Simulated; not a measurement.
**ZnAg under changes of volume**

One of the cells (15.717 Å³/atom); the others are scaled copies at fixed shape and fractional positions:

```
CELL_PARAMETERS angstrom
3.15600 0.00000 0.00000
0.00000 3.15600 0.00000
0.00000 0.00000 3.15600
ATOMIC_POSITIONS crystal
Ag 0.00000 0.00000 0.00000
Zn 0.50000 0.50000 0.50000
```

* Program: an electronic-structure code
* Functional: PBEsol
* Potentials or basis: built-in PAW
* Cutoff: 420 eV (not typed: the program's choice for these potentials)
* k mesh: 8 × 8 × 8
* Occupations: fermi-dirac, width 0.05 eV
* Spin: no spin polarisation

| volume (Å³/atom) | energy over the lowest point (meV/atom) | pressure (GPa) |
| --- | --- | --- |
| 14.774 | ? | ? |
| 15.089 | 0.00 | 0.7 |
| 15.403 | 0.76 | -1.6 |
| 15.717 | 5.80 | -3.6 |
| 16.032 | 14.60 | -5.4 |
| 16.346 | 26.65 | -6.9 |
| 16.660 | 41.59 | -8.3 |

Task: What does the run at 14.774 Å³/atom give?

Result: Energy over the lowest point 4.09 meV/atom; pressure 3.4 GPa.

Worked out: A Birch-Murnaghan fit of order 3 (a polynomial in V^(-2/3)) to the other rows has its minimum at 15.19 Å³/atom with B0 = V·E''(V) = 115 GPa and B' = 5.3. It gives 4.10 meV/atom at 14.774 Å³/atom, against the run's 4.09, and -dE/dV = 3.4 GPa, against 3.4.

Energies are extrapolated to zero smearing.

Caveats: the PAW data sets come from PBE, with cores solved anew for the run's functional, which leaves a small shift of forces and pressure.

Run times: 7 timed runs behind this (PBEsol single point; inputs of 2 atoms) took 0.8 to 1 s of wall time each (median 0.84 s), on 2 threads of Arm Neoverse V2. Launch command: `dft run input.yaml --threads 2 --pin off --max-ram 5632MiB --backend cpu --events-out ev --progress --plain --runs-dir out`. The hosts were shared with other jobs. The program was a development build.
